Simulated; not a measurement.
# CaGe2: what changed settings do

All trials start from this input:

```yaml
crystal:
  lattice:
    - [1.9876862757, 1.1475912063, 5.24761059]
    - [-1.9876862757, 1.1475912063, 5.24761059]
    - [0.0, -2.2951824126, 5.24761059]
  atoms:
    - { symbol: Ca, position: [0.0, 0.0, 0.0] }
    - { symbol: Ge, position: [0.798524, 0.798524, 0.798524] }
    - { symbol: Ge, position: [0.201476, 0.201476, 0.201476] }
basis:
  ecutwfc: 420
kpoints:
  mp_grid: { grid: [6, 6, 6] }
hamiltonian:
  xc: pbe
scf:
  occupations: { method: gaussian, width: 0.1 }
output:
  forces: true
  stress: true
  eigenvalues: true
```

Command:

```bash
dft run input.yaml --threads 1 --pin off --max-ram 1331MiB --backend cpu --events-out ev --progress --plain --runs-dir out
```

The run converges in 8 SCF iterations on 32 irreducible k-points: pressure 1.34 GPa, largest force 0.196 eV/Å, no gap.

These settings were drawn at random to show what each does; none of the numbers is a converged property of the crystal. Each trial's input is given as a difference from the reference's; energies are extrapolated to zero smearing where there is one, and pressure is positive in compression. Charged cells sit in a uniform background, and their pressures hang on that convention.

Question: Trial 1:

```diff
 scf:
-  occupations: { method: gaussian, width: 0.1 }
+  occupations: { method: tetrahedron, width: 0.05 }
+  n_extra_bands: 20
+  max_iter: 72
```

What does the program give?

Answer: The run converges in 8 SCF iterations on 32 irreducible k-points: energy 0.28 meV per atom above the reference, pressure 1.40 GPa, largest force 0.197 eV/Å, no gap. It warns that the printed bands weren't solved further after the SCF; that the smearing width isn't read; that forces and stress under tetrahedra may miss the energy's slope.

Question: Trial 2:

```diff
 basis:
-  ecutwfc: 420
+  ecutwfc: 330
+  ecutrho_ratio: 3
 hamiltonian:
+  dispersion: none
 scf:
-  occupations: { method: gaussian, width: 0.1 }
+  occupations: { method: tetrahedron }
```

What does the program give?

Answer: The run converges in 7 SCF iterations on 32 irreducible k-points: pressure 1.62 GPa, largest force 0.200 eV/Å, no gap. It warns that the printed bands weren't solved further after the SCF; that the cutoff lies under the recommended one, 420 eV for these potentials; that forces and stress under tetrahedra may miss the energy's slope.

Question: Trial 3:

```diff
 hamiltonian:
+  dispersion: d4
```

How does this run end?

Answer: The run converges in 8 SCF iterations on 32 irreducible k-points: pressure -0.30 GPa, largest force 0.207 eV/Å, no gap.

Question: Trial 4 (volume scaled):

```diff
 crystal:
   lattice:
-    - [1.9876862757, 1.1475912063, 5.24761059]
-    - [-1.9876862757, 1.1475912063, 5.24761059]
-    - [0.0, -2.2951824126, 5.24761059]
+    - [2.0456123565, 1.1810348447, 5.4005389062]
+    - [-2.0456123565, 1.1810348447, 5.4005389062]
+    - [0.0, -2.3620696894, 5.4005389062]
+total_charge: -0.1
```

What happens?

Answer: The run converges in 8 SCF iterations on 32 irreducible k-points: pressure -3.34 GPa (with the neutralising background of the charged cell), largest force 0.020 eV/Å, no gap.

Question: Trial 5:

```diff
 basis:
-  ecutwfc: 420
+  ecutwfc: "27 Ry"
 scf:
-  occupations: { method: gaussian, width: 0.1 }
+  occupations: { method: gaussian, width: -0.1 }
+  max_iter: 52
```

What happens?

Answer: The program refuses the input:

```text
Error: invalid value for `scf.occupations.width`: must be finite and ≥ 0; got -0.1 eV
```

Next try, with these keys changed back:

```diff
 scf:
-  occupations: { method: gaussian, width: -0.1 }
+  occupations: { method: gaussian, width: 0.1 }
```

The run converges in 8 SCF iterations on 32 irreducible k-points: energy 1.93 meV per atom above the reference, pressure 1.35 GPa, largest force 0.198 eV/Å, no gap. It warns that the cutoff lies under the recommended one, 420 eV for these potentials.

Question: Trial 6:

```diff
 scf:
-  occupations: { method: gaussian, width: 0.1 }
+  occupations: { method: tetrahedron }
+  max_iter: 4
```

How does this run end?

Answer: It warns that forces and stress under tetrahedra may miss the energy's slope. The run stops unconverged after 4 SCF iterations:

```text
Error: did not converge after 4 iterations: dr2 = 7.92e-5 (threshold 1.00e-7), under the density mixer `msr1`, which `scf.mixing.algorithm: auto` chose by the deck's other keys (type `scf.mixing.algorithm: msr1` to keep it); raise `scf.max_iter`, which need not help a stalled SCF …
```

Next try, with these keys changed back:

```diff
 scf:
-  max_iter: 4
+  max_iter: 98
```

The run converges in 8 SCF iterations on 32 irreducible k-points: energy 0.28 meV per atom above the reference, pressure 1.40 GPa, largest force 0.197 eV/Å, no gap. It warns that the printed bands weren't solved further after the SCF; that forces and stress under tetrahedra may miss the energy's slope.

Question: Trial 7:

```diff
 basis:
-  ecutwfc: 420
+  ecutrho_ratio: 10
 kpoints:
-  mp_grid: { grid: [6, 6, 6] }
+  mp_grid: { grid: [3, 3, 3] }
 scf:
+  eigensolver: { mixed_precision: false }
+  convergence: { dr2_threshold: "1e-3 eV" }
+  max_iter: 93
```

What happens?

Answer: The run converges in 6 SCF iterations on 6 irreducible k-points: energy 140 meV per atom above the reference, pressure 2.25 GPa, largest force 0.302 eV/Å, gap on the sampled k-points 0.50 eV (the reference is a metal, so it comes from the sampling or the changed settings). It warns that the SCF threshold is loose for the forces; that the SCF threshold is loose for the stress.

Question: Trial 8:

```diff
 basis:
+  ecutrho_ratio: 5
 kpoints:
-  mp_grid: { grid: [6, 6, 6] }
+  mp_grid: { grid: [3, 3, 3], shift: [0.2, 0.44, 0.18] }
 scf:
+  max_iter: 20
```

What happens?

Answer: The run converges in 8 SCF iterations on 27 irreducible k-points: energy 27.7 meV per atom above the reference, pressure 1.53 GPa, largest force 0.174 eV/Å, no gap. It warns that the mesh lowers the symmetry.

Run times: 10 of the runs behind this (inputs of 3 atoms; 1 unconverged or failed) lasted 3.5 to 7 s of wall time each (median 5.8 s), on one thread (processor not recorded). Among them: PBE single point (8 runs), 3.8 to 7 s each; PBE+D4 single point, 6.3 s. This isn't a like-for-like benchmark. The program was a development build.
